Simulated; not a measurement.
The system is KNiF3.

```
Ni K F
1.0
     4.00000    0.00000    0.00000
     0.00000    4.00000    0.00000
     0.00000    0.00000    4.00000
Ni K F
1 1 3
Direct
  0.50000 0.50000 0.50000
  0.00000 0.00000 0.00000
  0.50000 0.00000 0.50000
  0.00000 0.50000 0.50000
  0.50000 0.50000 0.00000
```

| Quantity | Value |
| --- | --- |
| Program | unnamed code |
| Task | single point |
| Functional | PBE |
| Potentials or basis | built-in PAW |
| Cutoff | 420 eV (not typed: the program's choice for these potentials) |
| k mesh | 7 × 7 × 7 |
| Occupations | fermi-dirac, width 0.05 eV |
| Spin | collinear spin, ferromagnetic start |
| Starting moments | [1.0, 0.0, 0.0, 0.0, 0.0] μB |

On this cell: pressure 5.1 GPa; largest force zero by symmetry; net moment 2.00 μB per cell; site moments Ni +1.68; K -0.00; F +0.08 μB; band gap on the k mesh 0.81 eV, indirect (least direct gap 1.12 eV).

The same run follows on a disturbed copy (atoms moved at random, drawn with an rms of 0.05 Å):

```
Ni K F
1.0
     4.00000    0.00000    0.00000
     0.00000    4.00000    0.00000
     0.00000    0.00000    4.00000
Ni K F
1 1 3
Direct
  0.50338 0.49493 0.50152
  0.98747 0.00236 0.00796
  0.50656 0.98834 0.49547
  0.00020 0.49637 0.49662
  0.51431 0.50259 0.99878
```

Question: What changes?

Answer: The energy moves by +3.9 meV/atom; pressure 5.2 GPa; largest force 0.370 eV/Å; net moment 2.00 μB per cell; site moments Ni +1.68; K -0.00; F +0.08 μB; band gap on the k mesh 0.81 eV, indirect (least direct gap 1.12 eV).

Forces in eV/Å, atoms in the order of the input:
```
Ni  -0.159 -0.174 -0.060
K    0.170 -0.052 -0.083
F   -0.091  0.356  0.048
F    0.218 -0.046  0.039
F   -0.139 -0.085  0.056
```

Stress tensor (GPa, compression positive):
```
 5.21 -0.02 -0.05
-0.02  5.29  0.02
-0.05  0.02  5.18
```

Caveats: odd divisions of the mesh miss points on the zone boundary, where band edges often lie, so the gap on the mesh can be too wide; a cell with one magnetic atom can't hold antiferromagnetic order, which such compounds often take.

A k mesh can miss the band edges.

Cost: of two timed runs behind this (PBE single point; inputs of 5 atoms), the shorter took 8 s of wall time and the longer 2 min, on 2 threads of Intel Xeon at 2.7 GHz. Launch command: `dft run input.yaml --threads 2 --pin off --max-ram 5120MiB --backend cpu --events-out ev --progress --plain --runs-dir out`. The hosts were shared with other jobs. The program was a development build.
